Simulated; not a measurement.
The system is CuCl2.

```xyz
3
Lattice="-2.2549 2.2549 6.8599 2.2549 -2.2549 6.8599 2.2549 2.2549 -6.8599" Properties=species:S:1:pos:R:3 pbc="T T T"
Cu    0.0000    0.0000    0.0000
Cl    2.2549    0.0000    0.0000
Cl    0.0000    2.2549    0.0000
```

Measurements of this composition are mostly on another form, of space group No. 12.

* Program: an electronic-structure code
* Task: relaxation of cell and atoms
* Functional: PBEsol
* Potentials or basis: built-in PAW
* Cutoff: 420 eV (not typed: the program's choice for these potentials)
* k mesh: 8 × 8 × 8
* Occupations: fermi-dirac, width 0.05 eV
* Spin: no spin polarisation
* Hubbard terms: Cu d U = 3 eV

At the start: volume 46.50 Å³/atom.

Where does the relaxation end?

It ends after 4 steps and the volume is 45.40 Å³/atom (-2.4 %); space group I4/mmm (No. 139, to 0.05 Å).

Step by step:
| step | energy change (eV) | largest force (eV/Å) | volume (Å³) |
| --- | --- | --- | --- |
| 1 | 0.0000 | 0.0000 | 139.51 |
| 2 | -0.0082 | 0.0000 | 138.00 |
| 3 | -0.0114 | 0.0000 | 136.21 |
| 4 | -0.0111 | 0.0000 | 136.21 |

Final structure:
```cif
data_structure
_symmetry_space_group_name_H-M 'P 1'
_symmetry_Int_Tables_number 1
_cell_length_a 7.5443
_cell_length_b 7.5443
_cell_length_c 7.5443
_cell_angle_alpha 145.631
_cell_angle_beta 145.631
_cell_angle_gamma 49.395
_cell_volume 136.21
loop_
_atom_site_label
_atom_site_type_symbol
_atom_site_fract_x
_atom_site_fract_y
_atom_site_fract_z
_atom_site_occupancy
Cu1 Cu 0.00000 0.00000 0.00000 1
Cl1 Cl 0.00000 0.50000 0.50000 1
Cl2 Cl 0.50000 0.00000 0.50000 1
```

Caveat: the plane-wave basis is chosen anew once the cell has moved, so the energies of steps on either side of that aren't comparable; an odd number of electrons without spin polarisation forces a metal; a magnetic or distorted state may lie lower; the run has no spin polarisation; U without spin polarisation on a metal has little footing; the PAW data sets come from PBE, with cores solved anew for the run's functional, which leaves a small shift of forces and pressure.

Timing: the PBEsol+U cell relaxation behind this (3 atoms in its input) took 50 s of wall time on 2 threads of Intel Xeon at 2.5 GHz (Skylake/Cascade Lake), with a peak memory of 0.6 GiB. The command was `dft run input.yaml --threads 2 --pin off --max-ram 5632MiB --backend cpu --events-out ev --progress --plain --runs-dir out`. The host was shared, so the time is rough. The program was a development build.
